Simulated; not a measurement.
The calculation used an electronic-structure code, DFT PBE, scalar-relativistic, plane waves, PAW. Settings: cutoff 420 eV, Γ-centred meshes spaced at most about 0.3 Å⁻¹, and about 0.25 Å⁻¹ or finer for metals (2π included), Gaussian smearing. No spin polarisation in the final relaxations.

All energies are static (0 K, no zero-point motion).

Two relaxed structures of Al3Pt2:

A.

```xyz
5
Lattice="4.3306 0.0000 0.0000 -2.1653 3.7504 0.0000 0.0000 0.0000 7.7169" Properties=species:S:1:pos:R:3 pbc="T T T"
Al    0.0000    0.0000    0.0000
Al    0.0000    0.0000    2.5526
Al    0.0000    0.0000    5.1643
Pt    0.0000    2.5003    3.8585
Pt    2.1653    1.2501    3.8585
```

B.

```xyz
5
Lattice="3.9606 0.0000 0.0000 -1.9803 3.4300 0.0000 0.0000 0.0000 7.9135" Properties=species:S:1:pos:R:3 pbc="T T T"
Al    1.9803    1.1433    5.2675
Al    1.9803    1.1433    2.6460
Al    1.9803    1.1433    0.0000
Pt    0.0000    2.2867    3.9567
Pt    0.0000    0.0000    0.0000
```

Question: Which is lower in energy, and by how much?

Answer: B is lower, by 227 meV/atom. A has space group P6/mmm (No. 191), 25.1 Å³/atom and no gap on its mesh; B has space group P-6m2 (No. 187), 21.5 Å³/atom and no gap. Counting all near atoms (those within 1.25 times the shortest distance at each site; a plus sign parts nearer from farther groups; a slash parts the counts of unlike sites), A has Al 2/8, Pt 3+6 and B has Al 3+2/5, Pt 3/6. The denser one is the lower, and pressure would at first widen the difference. Both come from invented guesses. A third cell relaxed alike, in P-3m1 (a Materials Project cell), lies 0.93 eV/atom below the lower of the two.

These runs have no spin–orbit coupling, which can matter for Pt. Cells relaxed within their symmetry can be saddle points.

Time and hardware: 3 of the runs behind this (PBE cell relaxation; inputs of 5 atoms) needed 48 to 72 s of wall time each, on one thread of Arm Neoverse V2. Launch command: `dft run input.yaml --threads 1 --pin off --max-ram 2560MiB --backend cpu --events-out ev --progress --plain --runs-dir out`. The hosts were shared, and the program was a development build.
